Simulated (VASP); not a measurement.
# MgZnO2 (R-3m) in VASP: further runs

Runs on MgZnO2. Level: PBE. Tasks: single point.

All numbers are computed with VASP 6.6.1; they aren't measurements. Logs are shortened: lines on timing, memory, paths and dates and some standing lists are left out, and cuts for length are marked.

## 1. The structure

Symmetry: R-3m, No. 166, trigonal system. Conventional cell: a = 3.044 Å, b = 3.044 Å, c = 14.839 Å, α = 90.00°, β = 90.00°, γ = 120.00°. Zn (site symmetry -3m) has 6 O at 2.17 Å as nearest neighbours. Mg (site symmetry -3m) has 6 O at 2.12 Å as nearest neighbours. O (site symmetry 3m) has 3 Mg at 2.12 Å and 3 Zn at 2.17 Å as nearest neighbours.

The cell comes from a database or a generator and needn't be the stable form of this composition.

## 2. Single point, PBE

The input, INCAR:

```
SYSTEM = MgZnO2
ALGO = Normal
EDIFF = 1E-7
ENCUT = 350
GGA = PE
ISIF = 2
ISMEAR = 0
LASPH = .TRUE.
LCHARG = .TRUE.
LELF = .TRUE.
LREAL = .FALSE.
LVHAR = .TRUE.
LWAVE = .FALSE.
NBANDS = 21
NELM = 80
PREC = Accurate
SIGMA = 0.02
```

The input, KPOINTS:

```
k-points
0
G
  5 5 5
  0 0 0
```

The input, POSCAR:

```
MgZnO2
1.0
    1.5218139929      0.8786197184      4.9464700837
   -1.5218139929      0.8786197184      4.9464700837
    0.0000000000     -1.7572394369      4.9464700837
Zn Mg O
1 1 2
Direct
    0.5000000000      0.5000000000      0.5000000000
    0.0000000000      0.0000000000      0.0000000000
    0.7470870000      0.7470870000      0.7470870000
    0.2529130000      0.2529130000      0.2529130000
```

Potentials or basis: VASP PAW PBE potentials, release 64 (Zn_GW, Mg_GW, O_GW).

The run is started by

```bash
cat potpaw_PBE.64/Zn_GW/POTCAR potpaw_PBE.64/Mg_GW/POTCAR potpaw_PBE.64/O_GW/POTCAR > POTCAR
mpirun -np 1 vasp_std > vasp.out
```

OUTCAR:

```text
SYSTEM = MgZnO2
   EDIFF = 1E-7
   ENCUT = 350
   GGA = PE
   ISIF = 2
   ISMEAR = 0
   LASPH = .TRUE.
   LREAL = .FALSE.
   NELM = 80
   PREC = Accurate

 ion  position               nearest neighbor table
   1  0.500  0.500  0.500-   4 2.17   3 2.17   4 2.17   4 2.17   3 2.17   3 2.17
   2  0.000  0.000  0.000-   3 2.12   4 2.12   3 2.12   3 2.12   4 2.12   4 2.12
   3  0.747  0.747  0.747-   2 2.12   2 2.12   2 2.12   1 2.17   1 2.17   1 2.17
   4  0.253  0.253  0.253-   2 2.12   2 2.12   2 2.12   1 2.17   1 2.17   1 2.17

  LATTYP: Found a trigonal (rhomboedric) cell.
 ALAT       =     5.2493291693
 COS(alpha) =     0.8319085870

  Lattice vectors:

 A1 = (   1.5218139929,   0.8786197184,   4.9464700837)
 A2 = (  -1.5218139929,   0.8786197184,   4.9464700837)
 A3 = (   0.0000000000,  -1.7572394369,   4.9464700837)

Analysis of symmetry for initial positions (statically):
=====================================================================
 Subroutine PRICEL returns:
 Original cell was already a primitive cell.

 Routine SETGRP: Setting up the symmetry group for a
 trigonal (rhombohedral) supercell.

 Subroutine GETGRP returns: Found 12 space group operations
 (whereof 12 operations were pure point group operations)
 out of a pool of 12 trial point group operations.

The static configuration has the point symmetry D_3d.

Analysis of symmetry for dynamics (positions and initial velocities):
=====================================================================
 Subroutine PRICEL returns:
 Original cell was already a primitive cell.

 Routine SETGRP: Setting up the symmetry group for a
 trigonal (rhombohedral) supercell.

 Subroutine GETGRP returns: Found 12 space group operations
 (whereof 12 operations were pure point group operations)
 out of a pool of 12 trial point group operations.

The dynamic configuration has the point symmetry D_3d.

 Subroutine INISYM returns: Found 12 space group operations
 (whereof 12 operations are pure point group operations),
 and found     1 'primitive' translations

----------------------------------------------------------------------------------------

                                     Primitive cell

  volume of cell :      39.6834

  direct lattice vectors                    reciprocal lattice vectors
     1.521813993  0.878619718  4.946470084     0.328555265  0.189691471  0.067388123
    -1.521813993  0.878619718  4.946470084    -0.328555265  0.189691471  0.067388123
     0.000000000 -1.757239437  4.946470084     0.000000000 -0.379382942  0.067388123

  length of vectors
     5.249329169  5.249329169  5.249329169     0.385321392  0.385321392  0.385321392

  position of ions in fractional coordinates (direct lattice)
     0.500000000  0.500000000  0.500000000
     0.000000000  0.000000000  0.000000000
     0.747087000  0.747087000  0.747087000
     0.252913000  0.252913000  0.252913000

  ion indices of the primitive-cell ions
   primitive index   ion index
                 1           1
                 2           2
                 3           3
                 4           4

----------------------------------------------------------------------------------------

 KPOINTS: k-points

Automatic generation of k-mesh.
 Grid dimensions read from file:
 generate k-points for:    5    5    5

 Generating k-lattice:

  Cartesian coordinates                     Fractional coordinates (reciprocal lattice)
     0.065711053  0.037938294  0.013477625     0.200000000  0.000000000  0.000000000
    -0.065711053  0.037938294  0.013477625     0.000000000  0.200000000  0.000000000
     0.000000000 -0.075876588  0.013477625    -0.000000000 -0.000000000  0.200000000

  Length of vectors
     0.077064278  0.077064278  0.077064278

  Shift w.r.t. Gamma in fractional coordinates (k-lattice)
     0.000000000  0.000000000  0.000000000

 Subroutine IBZKPT returns following result:
 ===========================================

 Found     19 irreducible k-points:

 Following reciprocal coordinates:
            Coordinates               Weight
  0.000000  0.000000  0.000000      1.000000
  0.200000  0.000000  0.000000      6.000000
  0.400000  0.000000  0.000000      6.000000
  0.200000  0.200000  0.000000      6.000000
  0.400000  0.200000  0.000000     12.000000
 -0.400000  0.200000 -0.000000     12.000000
[... 11 lines left out ...]
  0.400000  0.400000  0.400000      2.000000
 -0.400000  0.400000  0.400000      6.000000
   k-points           NKPTS =     19   k-points in BZ     NKDIM =     19   number of bands    NBANDS=     21
   number of dos      NEDOS =    301   number of ions     NIONS =      4
   total plane-waves  NPLWV =  32768
   dimension x,y,z NGX =    32 NGY =   32 NGZ =   32
   dimension x,y,z NGXF=    64 NGYF=   64 NGZF=   64
   ions per type =               1   1   2
   NGX,Y,Z   is equivalent  to a cutoff of  10.13, 10.13, 10.13 a.u.
   NGXF,Y,Z  is equivalent  to a cutoff of  20.27, 20.27, 20.27 a.u.
 SYSTEM =  MgZnO2
   PREC   = accura    normal or accurate (medium, high low for compatibility)
   ISTART =      0    job   : 0-new  1-cont  2-samecut
   ICHARG =      2    charge: 1-file 2-atom 10-const
   ISPIN  =      1    spin polarized calculation?
   LNONCOLLINEAR =      F non collinear calculations
   LSORBIT =      F    spin-orbit coupling
   LASPH  =      T    aspherical Exc in radial PAW
   ENCUT  =  350.0 eV  25.72 Ry    5.07 a.u.   8.01  8.01  8.01*2*pi/ulx,y,z
   NELM   =     80;   NELMIN=  2; NELMDL= -5     # of ELM steps
   EDIFF  = 0.1E-06   stopping-criterion for ELM
   LREAL  =      F    real-space projection
   EDIFFG = 0.1E-05   stopping-criterion for IOM
   NSW    =      0    number of steps for IOM
   IBRION =     -1    ionic relax: 0-MD 1-quasi-New 2-CG
   NFREE  =      0    steps in history (QN), initial steepest desc. (CG)
   ISIF   =      2    stress and relaxation
   ISYM   =      2    0-nonsym 1-usesym 2-fastsym
   POTIM  = 0.5000    time-step for ionic-motion
   TEBEG  =    0.0;   TEEND  =   0.0 temperature during run
   PSTRESS=    0.0 pullay stress
   NELECT =      26.0000    total number of electrons
   NUPDOWN=      -1.0000    fix difference up-down
   EMIN   =  10.00;   EMAX   =-10.00  energy-range for DOS
   EFERMI =   0.00;   METHOD = LEGACY
   ISMEAR =     0;   SIGMA  =   0.02  broadening in eV -4-tet -1-fermi 0-gaus
   EFERMI_NEDOS =   21; number of points for ismear=-14 and -15
   IALGO  =     38    algorithm
   IMIX   =      4    mixing-type and parameters
     AMIX     =   0.40;   BMIX     =  1.00
     AMIX_MAG =   1.60;   BMIX_MAG =  1.00
  volume/ion in A,a.u.               =       9.92        66.95
  Fermi-wavevector in a.u.,A,eV,Ry     =   1.421880  2.686963 27.507473  2.021742
  Thomas-Fermi vector in A             =   2.542643
   LORBIT       =      0    0 simple, 1 ext, 2 COOP (PROOUT), +10 PAW based schemes
   GGA     = PE    functional components
   LHFCALC =     F    Hartree Fock is set to
   AEXX    =    0.0000 exact exchange contribution
   IVDW    =     0    specifies the selected vdW correction
   LEPSILON=     F    determine dielectric tensor
   LRPA    =     F    only Hartree local field effects (RPA)
 non-spin polarized calculation
 Gauss-broadening in eV      SIGMA  =   0.02
  energy-cutoff  :      350.00
  volume of cell :       39.68
 maximum number of plane-waves:       603
   NGX = 15   NGY = 15   NGZ = 15

 number of electron      26.0000010 magnetization

 Free energy of the ion-electron system (eV)
  ---------------------------------------------------
  ext. energy  EPLUGINS =         0.00000000
  ---------------------------------------------------
  free energy    TOTEN  =       -20.23493548 eV

  energy without entropy =      -20.23493548  energy(sigma->0) =      -20.23493548

 E-fermi :   3.9240     XC(G=0): -11.5784

 val. band max:        3.8091616399   @ k =   0.4000   0.4000   0.4000
 cond. band min:       6.1781015429   @ k =   0.0000   0.0000   0.0000
 fundamental gap:      2.3689399030
 Fermi energy:         3.9239981219

 k-point     1 :       0.0000    0.0000    0.0000
  band No.  band energies     occupation
      1     -13.8760      2.00000
      2     -12.6354      2.00000
      3      -2.1942      2.00000
      4      -0.9847      2.00000
      5      -0.9847      2.00000
      6      -0.4128      2.00000
[... 13 lines left out ...]
     20      20.1509      0.00000
     21      20.1509      0.00000

 k-point     2 :       0.2000    0.0000    0.0000
  band No.  band energies     occupation
      1     -13.5282      2.00000
      2     -12.5449      2.00000
      3      -1.6895      2.00000
      4      -1.0237      2.00000
      5      -0.8888      2.00000
      6      -0.6209      2.00000
[... 13 lines left out ...]
     20      19.5991      0.00000
     21      20.3089      0.00000

 k-point     3 :       0.4000    0.0000    0.0000
  band No.  band energies     occupation
      1     -12.8252      2.00000
      2     -12.4546      2.00000
      3      -1.5557      2.00000
      4      -1.2985      2.00000
      5      -0.9265      2.00000
      6      -0.5267      2.00000
[... 13 lines left out ...]
     20      18.0876      0.00000
     21      20.4483      0.00000
[... 337 lines left out ...]
 k-point    18 :       0.4000    0.4000    0.4000
  band No.  band energies     occupation
      1     -13.4930      2.00000
      2     -13.1146      2.00000
      3      -1.4269      2.00000
      4      -0.9596      2.00000
      5      -0.9596      2.00000
      6      -0.4086      2.00000
[... 13 lines left out ...]
     20      20.6480      0.00000
     21      20.6480      0.00000

 k-point    19 :      -0.4000    0.4000    0.4000
  band No.  band energies     occupation
      1     -13.1286      2.00000
      2     -13.0061      2.00000
      3      -1.3662      2.00000
      4      -1.0263      2.00000
      5      -0.8553      2.00000
      6      -0.6655      2.00000
[... 13 lines left out ...]
     20      18.4686      0.00000
     21      20.5645      0.00000

------------------------ aborting loop because EDIFF is reached ----------------------------------------

  FORCE on cell =-STRESS in cart. coord.  units (eV):
  Direction    XX          YY          ZZ          XY          YZ          ZX
  --------------------------------------------------------------------------------------
  -------------------------------------------------------------------------------------
  Total       -6.8134799     -6.8134799     -6.9442035      0.0000000      0.0000000      0.0000000
  in kB     -275.0872134   -275.0872134   -280.3650430      0.0000000      0.0000000      0.0000000
  external PRESSURE =    -276.8464900 kB  Pullay stress =       0.0000000 kB

 VOLUME and BASIS-vectors are now :
 -----------------------------------------------------------------------------
  energy-cutoff  :      350.00
  volume of cell :       39.68
      direct lattice vectors                 reciprocal lattice vectors
     1.521813993  0.878619718  4.946470084     0.328555265  0.189691471  0.067388123
    -1.521813993  0.878619718  4.946470084    -0.328555265  0.189691471  0.067388123
     0.000000000 -1.757239437  4.946470084     0.000000000 -0.379382942  0.067388123

 POSITION                                       TOTAL-FORCE (eV/Angst)
 -----------------------------------------------------------------------------------
      0.00000     -0.00000      7.41971         0.000000     -0.000000     -0.000000
      0.00000      0.00000      0.00000        -0.000000     -0.000000     -0.000000
      0.00000     -0.00000     11.08633        -0.000000     -0.000000      0.056147
      0.00000     -0.00000      3.75308        -0.000000      0.000000     -0.056147
 -----------------------------------------------------------------------------------
    total drift:                                0.000000      0.000000      0.000000

  FREE ENERGIE OF THE ION-ELECTRON SYSTEM (eV)
  ---------------------------------------------------
  free  energy   TOTEN  =       -20.2349354808 eV

  energy  without entropy=      -20.2349354808  energy(sigma->0) =      -20.23493548
```

It took 21 s on 1 thread of Intel Xeon Platinum 8259CL at 2.50GHz (Skylake/Cascade Lake), shared host; peak memory 0.17 GiB.

The run converged, but a check on its numbers failed (symmetry, net force, bounds or a known fault of this set-up), so they aren't taken as properties of the crystal.

Caveat: the k mesh is coarse (spacing up to 0.48 Å⁻¹), so the values aren't converged; the cutoff lies under the usual one of these potentials, so the numbers hold a large basis-set error; an odd mesh through Γ misses points on the zone boundary, where band edges often lie.

(Part 1 of 2 ends here.)
